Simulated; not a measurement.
Structure optimisation: praseodymium, dhcp

Method: DFT, PBE, plane waves (420 eV) with PAW, scalar-relativistic.

k-point mesh 10×10×3, Fermi-Dirac smearing 0.05 eV, starting moments 2.00 ×2, -2.00 ×2 μB. Cell and atoms relax.

Starting structure:

```cif
data_structure
_symmetry_space_group_name_H-M 'P 1'
_symmetry_Int_Tables_number 1
_cell_length_a 3.6725
_cell_length_b 3.6725
_cell_length_c 11.8354
_cell_angle_alpha 90.000
_cell_angle_beta 90.000
_cell_angle_gamma 120.000
_cell_volume 138.24
loop_
_atom_site_label
_atom_site_type_symbol
_atom_site_fract_x
_atom_site_fract_y
_atom_site_fract_z
_atom_site_occupancy
Pr1 Pr 0.00000 0.00000 0.00000 1
Pr2 Pr 0.00000 0.00000 0.50000 1
Pr3 Pr 0.33333 0.66667 0.75000 1
Pr4 Pr 0.66667 0.33333 0.25000 1
```

The pressure at the start is -1.3 GPa. By how much does the volume change?

From 34.56 to 32.18 Å³ per atom, -6.9 %. The final cell has a = 3.541 Å, c = 11.851 Å (c/a = 3.346).

How much energy does the relaxation gain?

15.2 meV per atom.

Which magnetic state does it end in?

ferrimagnetic, largest moment 2.29 μB in the atomic sphere; moments -2.29 ×2, 2.27 ×2 μB.

With an open f shell the SCF can settle in more than one state.

The PBE relaxation behind this (4 atoms in its input) needed 38 s of wall time on 4 threads (processor not recorded). The program was a development build.
